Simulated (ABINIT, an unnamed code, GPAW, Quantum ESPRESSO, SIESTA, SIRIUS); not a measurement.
## NbRu: programs and potentials compared

```xyz
2
Lattice="3.1840 0.0000 0.0000 0.0000 3.1840 0.0000 0.0000 0.0000 3.1840" Properties=species:S:1:pos:R:3 pbc="T T T"
Ru    1.5920    1.5920    1.5920
Nb    0.0000    0.0000    0.0000
```

Alike in all runs: task single point; functional PBEsol; k mesh 8 × 8 × 8; occupations fermi-dirac, width 0.05 eV; no spin polarisation; no spin-orbit coupling. Pressure is positive in compression and, in plane waves, holds the error of the finite cutoff.

| program and potentials | plane-wave cutoff (eV) | notes | band gap (eV) | pressure (GPa) |
| --- | --- | --- | --- | --- |
| ABINIT, PseudoDojo NC SR PBEsol v0.4.1 standard | 1143 | - | no gap | -9.38 |
| Quantum ESPRESSO, GBRV 1.5 PBEsol | 612 | - | no gap | -10.12 |
| SIRIUS, PseudoDojo 0.4.1 PBEsol standard (scalar relativistic) | 1152 | - | no gap | -9.37 |
| GPAW, PAW data sets generated for this functional | 600 | - | ? | ? |
| unnamed code, all-electron LAPW, scalar-relativistic | - | - | no gap | -9.63 |
| SIESTA, files PseudoDojo sr-pbesol-0.4.1-standard, DZP (energy shift 0.003 Ry; two zetas on semicore shells) | - | atomic basis | no gap | -7.35 |

Problem. Estimate from the other rows what the run with GPAW, PAW data sets generated for this functional gave.

Solution. No band gap; pressure -10.24 GPa. The other rows, which needn't bracket it: pressure -10.12 to -7.35.

Run times: PBEsol single point in Quantum ESPRESSO, 9.7 s on 2 MPI ranks. Each time covers all that its run computed. The hosts were shared, so the times are rough. The unnamed code was a development build. Quantum ESPRESSO was version 7.5.
